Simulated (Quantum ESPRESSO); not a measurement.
# CeO2 (Fm-3m) in Quantum ESPRESSO: notebook

Runs on CeO2. Level: LDA. Tasks: band structure, single point, equation of state.

Everything below comes from runs of Quantum ESPRESSO 7.5. Logs are shortened: lines on timing, memory, paths and dates and some standing lists are left out, and cuts for length are marked.

**Measured values to compare with.**

From “Atomistic and experimental study on thermal conductivity of bulk and porous cerium dioxide”, 2019, pmc:6474893, for a bulk crystal of CeO2 at 300 K: bulk modulus 204 GPa.

The runs below are set against these values where they give the same quantity.

### Step 1. Starting point

It takes space group Fm-3m (No. 225, cubic). The conventional cell has a = 5.407 Å, b = 5.407 Å, c = 5.407 Å, α = 90.00°, β = 90.00°, γ = 90.00°. Ce (site symmetry m-3m) is surrounded by 8 O at 2.34 Å. O (site symmetry -43m) is surrounded by 4 Ce at 2.34 Å.

### Step 2. Band structure, LDA, collinear spin, ferromagnetic start

Contents of pw.in:

```
&CONTROL
  calculation = 'scf'
  prefix = 'pwscf'
  outdir = './tmp'
  pseudo_dir = './pseudo'
  tprnfor = .true.
  tstress = .true.
  disk_io = 'low'
/
&SYSTEM
  ibrav = 0
  A = 3.8235385
  nat = 3
  ntyp = 2
  ecutwfc = 55
  ecutrho = 440
  nbnd = 22
  input_dft = 'pz'
  occupations = 'smearing'
  smearing = 'fd'
  degauss = 0.00367493
  nspin = 2
  starting_magnetization(1) = 0.0833
  starting_magnetization(2) = 0
/
&ELECTRONS
  conv_thr = 6d-10
  electron_maxstep = 120
  mixing_beta = 0.3
/
ATOMIC_SPECIES
Ce   140.1160 Ce.paw.z_12.atompaw.wentzcovitch.v1.2.upf
O     15.9990 O.pbe-n-kjpaw_psl.0.1.UPF
CELL_PARAMETERS alat
   0.0000000000    0.7071067808    0.7071067808
   0.7071067808    0.0000000000    0.7071067808
   0.7071067808    0.7071067808    0.0000000000
ATOMIC_POSITIONS alat
Ce     0.0000000000    0.0000000000    0.0000000000
O      1.0606601712    1.0606601712    1.0606601712
O      0.3535533904    0.3535533904    0.3535533904
K_POINTS automatic
9 9 9 0 0 0
```

Contents of bands.in:

```
&CONTROL
  calculation = 'bands'
  prefix = 'pwscf'
  outdir = './tmp'
  pseudo_dir = './pseudo'
  disk_io = 'low'
  verbosity = 'high'
/
&SYSTEM
  ibrav = 0
  A = 3.8235385
  nat = 3
  ntyp = 2
  ecutwfc = 55
  ecutrho = 440
  nbnd = 22
  input_dft = 'pz'
  occupations = 'smearing'
  smearing = 'fd'
  degauss = 0.00367493
  nspin = 2
  starting_magnetization(1) = 0.0833
  starting_magnetization(2) = 0
/
&ELECTRONS
  conv_thr = 1d-08
  electron_maxstep = 120
  mixing_beta = 0.3
  diago_full_acc = .true.
/
ATOMIC_SPECIES
Ce   140.1160 Ce.paw.z_12.atompaw.wentzcovitch.v1.2.upf
O     15.9990 O.pbe-n-kjpaw_psl.0.1.UPF
CELL_PARAMETERS alat
   0.0000000000    0.7071067808    0.7071067808
   0.7071067808    0.0000000000    0.7071067808
   0.7071067808    0.7071067808    0.0000000000
ATOMIC_POSITIONS alat
Ce     0.0000000000    0.0000000000    0.0000000000
O      1.0606601712    1.0606601712    1.0606601712
O      0.3535533904    0.3535533904    0.3535533904
K_POINTS crystal
60
 0.0000000000  0.0000000000  0.0000000000 1
 0.0625000000  0.0000000000  0.0625000000 1
 0.1250000000  0.0000000000  0.1250000000 1
 0.1875000000  0.0000000000  0.1875000000 1
 0.2500000000  0.0000000000  0.2500000000 1
 0.3125000000  0.0000000000  0.3125000000 1
 0.3750000000  0.0000000000  0.3750000000 1
 0.4375000000  0.0000000000  0.4375000000 1
 0.5000000000  0.0000000000  0.5000000000 1
 0.5000000000  0.0625000000  0.5625000000 1
 0.5000000000  0.1250000000  0.6250000000 1
 0.5000000000  0.1875000000  0.6875000000 1
 0.5000000000  0.2500000000  0.7500000000 1
 0.4375000000  0.3125000000  0.7500000000 1
 0.3750000000  0.3750000000  0.7500000000 1
 0.3375000000  0.3375000000  0.6750000000 1
 0.3000000000  0.3000000000  0.6000000000 1
 0.2625000000  0.2625000000  0.5250000000 1
 0.2250000000  0.2250000000  0.4500000000 1
 0.1875000000  0.1875000000  0.3750000000 1
 0.1500000000  0.1500000000  0.3000000000 1
 0.1125000000  0.1125000000  0.2250000000 1
 0.0750000000  0.0750000000  0.1500000000 1
 0.0375000000  0.0375000000  0.0750000000 1
 0.0000000000  0.0000000000  0.0000000000 1
 0.0625000000  0.0625000000  0.0625000000 1
 0.1250000000  0.1250000000  0.1250000000 1
 0.1875000000  0.1875000000  0.1875000000 1
 0.2500000000  0.2500000000  0.2500000000 1
 0.3125000000  0.3125000000  0.3125000000 1
 0.3750000000  0.3750000000  0.3750000000 1
 0.4375000000  0.4375000000  0.4375000000 1
 0.5000000000  0.5000000000  0.5000000000 1
 0.5250000000  0.4500000000  0.5250000000 1
 0.5500000000  0.4000000000  0.5500000000 1
 0.5750000000  0.3500000000  0.5750000000 1
 0.6000000000  0.3000000000  0.6000000000 1
 0.6250000000  0.2500000000  0.6250000000 1
 0.5833333333  0.2500000000  0.6666666667 1
 0.5416666667  0.2500000000  0.7083333333 1
 0.5000000000  0.2500000000  0.7500000000 1
 0.5000000000  0.2857142857  0.7142857143 1
 0.5000000000  0.3214285714  0.6785714286 1
 0.5000000000  0.3571428571  0.6428571429 1
 0.5000000000  0.3928571429  0.6071428571 1
 0.5000000000  0.4285714286  0.5714285714 1
 0.5000000000  0.4642857143  0.5357142857 1
 0.5000000000  0.5000000000  0.5000000000 1
 0.4821428571  0.4821428571  0.5357142857 1
 0.4642857143  0.4642857143  0.5714285714 1
 0.4464285714  0.4464285714  0.6071428571 1
 0.4285714286  0.4285714286  0.6428571429 1
 0.4107142857  0.4107142857  0.6785714286 1
 0.3928571429  0.3928571429  0.7142857143 1
 0.3750000000  0.3750000000  0.7500000000 1
 0.6250000000  0.2500000000  0.6250000000 1
 0.5937500000  0.1875000000  0.5937500000 1
 0.5625000000  0.1250000000  0.5625000000 1
 0.5312500000  0.0625000000  0.5312500000 1
 0.5000000000  0.0000000000  0.5000000000 1
```

Potentials or basis: SSSP 1.3 efficiency PBE.

Launch:

```
$ OMP_NUM_THREADS=1 pw.x -in pw.in > pw.out
$ OMP_NUM_THREADS=1 pw.x -in bands.in > bands.out
```

pw.out:

```text
This program is part of the open-source Quantum ESPRESSO suite
     for quantum simulation of materials; please cite
         "P. Giannozzi et al., J. Phys.:Condens. Matter 21 395502 (2009);
         "P. Giannozzi et al., J. Phys.:Condens. Matter 29 465901 (2017);
         "P. Giannozzi et al., J. Chem. Phys. 152 154105 (2020);
     in publications or presentations arising from this work. More details at

     file Ce.paw.z_12.atompaw.wentzcovitch.v1.2.upf: wavefunction(s)  6S 0P 5D 0D 4F 0F renormalized
     file O.pbe-n-kjpaw_psl.0.1.UPF: wavefunction(s)  2P renormalized

     IMPORTANT: XC functional enforced from input :
     Exchange-correlation= PZ
                           (   1   1   0   0   0   0   0)
     Any further DFT definition will be discarded
     Please, verify this is what you really want

     Message from routine setup:
     using ibrav=0 with symmetry is DISCOURAGED, use correct ibrav instead

     G-vector sticks info
     --------------------
     sticks:   dense  smooth     PW     G-vecs:    dense   smooth      PW
     Sum        1585     793    241                41559    14649    2445

     Using Slab Decomposition

     bravais-lattice index     =            0
     lattice parameter (alat)  =       7.2254  a.u.
     unit-cell volume          =     266.7338 (a.u.)^3
     number of atoms/cell      =            3
     number of atomic types    =            2
     number of electrons       =        24.00
     number of Kohn-Sham states=           22
     kinetic-energy cutoff     =      55.0000  Ry
     charge density cutoff     =     440.0000  Ry
     scf convergence threshold =      6.0E-10
     mixing beta               =       0.3000
     number of iterations used =            8  plain     mixing
     Exchange-correlation= PZ
                           (   1   1   0   0   0   0   0)

     celldm(1)=   7.225441  celldm(2)=   0.000000  celldm(3)=   0.000000
     celldm(4)=   0.000000  celldm(5)=   0.000000  celldm(6)=   0.000000

     crystal axes: (cart. coord. in units of alat)
               a(1) = (   0.000000   0.707107   0.707107 )
               a(2) = (   0.707107   0.000000   0.707107 )
               a(3) = (   0.707107   0.707107   0.000000 )

     reciprocal axes: (cart. coord. in units 2 pi/alat)
               b(1) = ( -0.707107  0.707107  0.707107 )
               b(2) = (  0.707107 -0.707107  0.707107 )
               b(3) = (  0.707107  0.707107 -0.707107 )

     PseudoPot. # 1 for Ce read from file:
     Ce.paw.z_12.atompaw.wentzcovitch.v1.2.upf
     Pseudo is Projector augmented-wave + core cor, Zval = 12.0
     Generated using ATOMPAW code
     Shape of augmentation charge: BESSEL
     Using radial grid of 1102 points,  8 beta functions with:
                l(1) =   0
                l(2) =   0
                l(3) =   1
                l(4) =   1
                l(5) =   2
                l(6) =   2
                l(7) =   3
                l(8) =   3
     Q(r) pseudized with 0 coefficients

     PseudoPot. # 2 for O  read from file:
     O.pbe-n-kjpaw_psl.0.1.UPF
     Pseudo is Projector augmented-wave + core cor, Zval =  6.0
     Generated using "atomic" code by A. Dal Corso  v.5.0.99 svn rev. 10869
     Shape of augmentation charge: BESSEL
     Using radial grid of 1095 points,  4 beta functions with:
                l(1) =   0
                l(2) =   0
                l(3) =   1
                l(4) =   1
     Q(r) pseudized with 0 coefficients

     atomic species   valence    mass     pseudopotential
     Ce               12.00   140.11600     Ce( 1.00)
     O                 6.00    15.99900     O ( 1.00)

     Starting magnetic structure
     atomic species   magnetization
     Ce              0.083
     O               0.000

     48 Sym. Ops., with inversion, found

   Cartesian axes

     site n.     atom                  positions (alat units)
         1        Ce     tau(   1) = (   0.0000000   0.0000000   0.0000000  )
         2        O      tau(   2) = (   1.0606602   1.0606602   1.0606602  )
         3        O      tau(   3) = (   0.3535534   0.3535534   0.3535534  )

     number of k points=    35  Fermi-Dirac smearing, width (Ry)=  0.0037
                       cart. coord. in units 2pi/alat
        k(    1) = (   0.0000000   0.0000000   0.0000000), wk =   0.0013717
        k(    2) = (   0.0785674   0.0785674  -0.0785674), wk =   0.0109739
        k(    3) = (   0.1571348   0.1571348  -0.1571348), wk =   0.0109739
        k(    4) = (   0.2357023   0.2357023  -0.2357023), wk =   0.0109739
        k(    5) = (   0.3142697   0.3142697  -0.3142697), wk =   0.0109739
        k(    6) = (   0.1571348  -0.0000000   0.0000000), wk =   0.0082305
[... 27 lines left out ...]
        k(   34) = (  -0.0000000  -0.4714045   0.6285394), wk =   0.0329218
        k(   35) = (  -0.0785674  -0.3928371   0.7071068), wk =   0.0329218

     Dense  grid:    41559 G-vectors     FFT dimensions: (  50,  50,  50)

     Smooth grid:    14649 G-vectors     FFT dimensions: (  36,  36,  36)

     Generating pointlists ...
     new r_m :   0.2526 (alat units)  1.8252 (a.u.) for type    1
     new r_m :   0.2526 (alat units)  1.8252 (a.u.) for type    2

     Initial potential from superposition of free atoms

     starting charge      23.9930, renormalised to      24.0000
     Starting wfcs are   40 randomized atomic wfcs

     Self-consistent Calculation

     iteration #  1     ecut=    55.00 Ry     beta= 0.30
     Davidson diagonalization with overlap
     ethr =  1.00E-02,  avg # of iterations =  2.1

     total energy              =    -550.69393254 Ry
     estimated scf accuracy    <       1.44993436 Ry
[... 174 lines left out ...]
     iteration # 19     ecut=    55.00 Ry     beta= 0.30
     Davidson diagonalization with overlap
     ethr =  6.64E-11,  avg # of iterations =  1.9

     Magnetic moment per site  (integrated on atomic sphere of radius R)
     atom   1 (R=0.253)  charge=  7.1014  magn=  0.0000
     atom   2 (R=0.253)  charge=  6.1775  magn= -0.0000
     atom   3 (R=0.253)  charge=  6.1775  magn= -0.0000

     End of self-consistent calculation

 ------ SPIN UP ------------

          k = 0.0000 0.0000 0.0000 (  1837 PWs)   bands (ev):

   -21.7423  -5.4078  -4.3777  -3.8513  -3.8513  -3.8513   6.7011   6.7011
     6.7011  10.0180  10.0180  10.0180  12.9077  12.9077  12.9077  13.1931
    13.5974  13.5974  13.5974  16.6434  16.6434  17.3895
[... 201 lines left out ...]
   -21.4591  -7.3276  -6.9341  -4.4786  -2.2663  -1.7165   7.6183   8.3457
     9.2682   9.6012   9.8497  10.1783  12.6679  12.7937  12.7952  12.9939
    13.0596  13.0646  13.7891  16.8301  18.1797  19.6730

 ------ SPIN DOWN ----------

          k = 0.0000 0.0000 0.0000 (  1837 PWs)   bands (ev):

   -21.7423  -5.4078  -4.3777  -3.8512  -3.8512  -3.8512   6.7011   6.7011
     6.7011  10.0180  10.0180  10.0180  12.9077  12.9077  12.9077  13.1931
    13.5974  13.5974  13.5974  16.6435  16.6435  17.3895
[... 201 lines left out ...]
   -21.4591  -7.3276  -6.9341  -4.4786  -2.2663  -1.7165   7.6183   8.3457
     9.2682   9.6012   9.8497  10.1783  12.6679  12.7937  12.7952  12.9939
    13.0597  13.0646  13.7891  16.8301  18.1797  19.6725

     the Fermi energy is    11.5817 ev

!    total energy              =    -551.04548061 Ry
     total all-electron energy =      -768.739265 Ry
     estimated scf accuracy    <          2.9E-10 Ry
     smearing contrib. (-TS)   =      -0.00000000 Ry
     internal energy E=F+TS    =    -551.04548061 Ry

     The total energy is F=E-TS. E is the sum of the following terms:
     one-electron contribution =     -10.21164213 Ry
     hartree contribution      =      24.09847981 Ry
     xc contribution           =     -28.40716506 Ry
     ewald contribution        =    -127.19791849 Ry
     one-center paw contrib.   =    -409.32723474 Ry

     total magnetization       =     0.00 Bohr mag/cell
     absolute magnetization    =     0.00 Bohr mag/cell

     convergence has been achieved in  19 iterations

     Forces acting on atoms (cartesian axes, Ry/au):

     atom    1 type  1   force =     0.00000000    0.00000000    0.00000000
     atom    2 type  2   force =    -0.00000000    0.00000000   -0.00000000
     atom    3 type  2   force =     0.00000000   -0.00000000    0.00000000

     Total force =     0.000000     Total SCF correction =     0.000000

     Computing stress (Cartesian axis) and pressure

          total   stress  (Ry/bohr**3)                   (kbar)     P=      -43.35
  -0.00029471  -0.00000000  -0.00000000          -43.35       -0.00       -0.00
  -0.00000000  -0.00029471  -0.00000000           -0.00      -43.35       -0.00
  -0.00000000  -0.00000000  -0.00029471           -0.00       -0.00      -43.35

=------------------------------------------------------------------------------=
   JOB DONE.
=------------------------------------------------------------------------------=
```

It took 2.5 min on 1 thread of Intel Xeon Platinum 8488C (Sapphire Rapids), shared host; peak memory 0.49 GiB.

Results:

- Free energy: -7497.3557 eV
- Pressure: -4.3 GPa
- Band gap on the k mesh: 2.00 eV, indirect (least direct gap 2.06 eV)
- Band gap along the path: 1.93 eV, indirect (least direct gap 2.02 eV)
- Net moment: 0.00 μB per cell
- Absolute moment: 0.00 μB per cell
- Valence electrons inside the program's atomic spheres: Ce 7.10; O 6.18

Levels at the corners of the path, in eV from the valence-band top:
Spin up:
```
point  band 10  band 11  band 12  band 13  band 14  band 15
    Γ    -0.65    -0.65    -0.65     2.24     2.24     2.24
    X    -0.83    -0.83    -0.64     1.95     2.08     2.08
    W    -1.09    -0.76    -0.70     2.00     2.13     2.13
    K    -1.32    -0.78    -0.34     2.01     2.11     2.12
    Γ    -0.65    -0.65    -0.65     2.24     2.24     2.24
    L    -1.27    -0.82    -0.82     1.93     2.11     2.11
    U    -1.32    -0.78    -0.34     2.01     2.11     2.12
    W    -1.09    -0.76    -0.70     2.00     2.13     2.13
    L    -1.27    -0.82    -0.82     1.93     2.11     2.11
    K    -1.32    -0.78    -0.34     2.01     2.11     2.12
    U    -1.32    -0.78    -0.34     2.01     2.11     2.12
    X    -0.83    -0.83    -0.64     1.95     2.08     2.08
```
Spin down:
| point | band 8 | band 9 | band 10 | band 11 | band 12 | band 13 | band 14 | band 15 | band 16 | band 17 |
| --- | --- | --- | --- | --- | --- | --- | --- | --- | --- | --- |
| Γ | -3.96 | -3.96 | -0.65 | -0.65 | -0.65 | 2.24 | 2.24 | 2.24 | 2.53 | 2.93 |
| X | -1.22 | -1.22 | -0.83 | -0.83 | -0.64 | 1.95 | 2.08 | 2.08 | 2.25 | 2.57 |
| W | -2.37 | -1.09 | -1.09 | -0.76 | -0.70 | 2.00 | 2.13 | 2.13 | 2.36 | 2.36 |
| K | -1.78 | -1.47 | -1.32 | -0.78 | -0.34 | 2.01 | 2.11 | 2.12 | 2.25 | 2.38 |
| Γ | -3.96 | -3.96 | -0.65 | -0.65 | -0.65 | 2.24 | 2.24 | 2.24 | 2.53 | 2.93 |
| L | -3.08 | -1.31 | -1.27 | -0.82 | -0.82 | 1.93 | 2.11 | 2.11 | 2.25 | 2.77 |
| U | -1.78 | -1.47 | -1.32 | -0.78 | -0.34 | 2.01 | 2.11 | 2.12 | 2.25 | 2.38 |
| W | -2.37 | -1.09 | -1.09 | -0.76 | -0.70 | 2.00 | 2.13 | 2.13 | 2.36 | 2.36 |
| L | -3.08 | -1.31 | -1.27 | -0.82 | -0.82 | 1.93 | 2.11 | 2.11 | 2.25 | 2.77 |
| K | -1.78 | -1.47 | -1.32 | -0.78 | -0.34 | 2.01 | 2.11 | 2.12 | 2.25 | 2.38 |
| U | -1.78 | -1.47 | -1.32 | -0.78 | -0.34 | 2.01 | 2.11 | 2.12 | 2.25 | 2.38 |
| X | -1.22 | -1.22 | -0.83 | -0.83 | -0.64 | 1.95 | 2.08 | 2.08 | 2.25 | 2.57 |

Caveat: the potentials were made for another functional, which shifts forces and pressure; the magnetic or orbital state may not be the lowest; spin-orbit coupling is left out, which moves the levels of the heavy elements; without U or exact exchange the f levels are misplaced, which can shift volumes. The state reached can hang on the start; a lower one may exist.

### Step 3. Single point, LDA, collinear spin, ferromagnetic start, 12.38 Å³/atom

Contents of pw.in:

```
&CONTROL
  calculation = 'scf'
  prefix = 'pwscf'
  outdir = './tmp'
  pseudo_dir = './pseudo'
  tprnfor = .true.
  tstress = .true.
  disk_io = 'nowf'
/
&SYSTEM
  ibrav = 0
  nat = 3
  ntyp = 2
  ecutwfc = 55
  ecutrho = 440
  nbnd = 22
  input_dft = 'pz'
  occupations = 'smearing'
  smearing = 'fd'
  degauss = 0.00367493
  nspin = 2
  starting_magnetization(1) = 0.0833
  starting_magnetization(2) = 0
/
&ELECTRONS
  conv_thr = 6d-10
  electron_maxstep = 120
  mixing_beta = 0.3
/
ATOMIC_SPECIES
Ce   140.1160 Ce.paw.z_12.atompaw.wentzcovitch.v1.2.upf
O     15.9990 O.pbe-n-kjpaw_psl.0.1.UPF
CELL_PARAMETERS angstrom
   0.0000000000    2.6484579828    2.6484579828
   2.6484579828    0.0000000000    2.6484579828
   2.6484579828    2.6484579828    0.0000000000
ATOMIC_POSITIONS crystal
Ce     0.0000000000    0.0000000000    0.0000000000
O      0.7500000000    0.7500000000    0.7500000000
O      0.2500000000    0.2500000000    0.2500000000
K_POINTS automatic
9 9 9 0 0 0
```

Potentials or basis: SSSP 1.3 efficiency PBE.

Launch:

```
$ OMP_NUM_THREADS=1 pw.x -in pw.in > pw.out
```

It took 74 s on 1 thread of Intel Xeon Platinum 8488C (Sapphire Rapids), shared host; peak memory 0.46 GiB.

It converged, with:

| Item | Value |
| --- | --- |
| Free energy | -7497.3251 eV |
| Pressure | 8.9 GPa |
| Band gap on the k mesh | 2.18 eV, indirect (least direct gap 2.25 eV) |
| Net moment | 0.00 μB per cell |
| Absolute moment | 0.00 μB per cell |
| Valence electrons inside the program's atomic spheres | Ce 6.93; O 6.15 |

Caveat: the potentials were made for another functional, which shifts forces and pressure; the magnetic or orbital state may not be the lowest; spin-orbit coupling is left out, which moves the levels of the heavy elements; an odd mesh through Γ misses points on the zone boundary, where band edges often lie; without U or exact exchange the f levels are misplaced, which can shift volumes.

### Step 4. Single point, LDA, collinear spin, ferromagnetic start, 12.65 Å³/atom

pw.in: that of step 3 with these lines changed.

```diff
@@ -33,5 +33,5 @@
 CELL_PARAMETERS angstrom
-   0.0000000000    2.6484579828    2.6484579828
-   2.6484579828    0.0000000000    2.6484579828
-   2.6484579828    2.6484579828    0.0000000000
+   0.0000000000    2.6671097099    2.6671097099
+   2.6671097099    0.0000000000    2.6671097099
+   2.6671097099    2.6671097099    0.0000000000
 ATOMIC_POSITIONS crystal
```

Launch:

```
$ OMP_NUM_THREADS=1 pw.x -in pw.in > pw.out
```

Wall time 97 s (1 thread of Intel Xeon Platinum 8488C (Sapphire Rapids), shared host); peak memory 0.47 GiB.

Results (log left out):

- Free energy: -7497.3575 eV
- Pressure: 4.0 GPa
- Band gap on the k mesh: 2.12 eV, indirect (least direct gap 2.18 eV)
- Net moment: 0.00 μB per cell
- Absolute moment: 0.00 μB per cell
- Valence electrons inside the program's atomic spheres: Ce 6.99; O 6.16

Caveat: the potentials were made for another functional, which shifts forces and pressure; the magnetic or orbital state may not be the lowest; spin-orbit coupling is left out, which moves the levels of the heavy elements; an odd mesh through Γ misses points on the zone boundary, where band edges often lie; without U or exact exchange the f levels are misplaced, which can shift volumes.

[end of part 1 of 2]
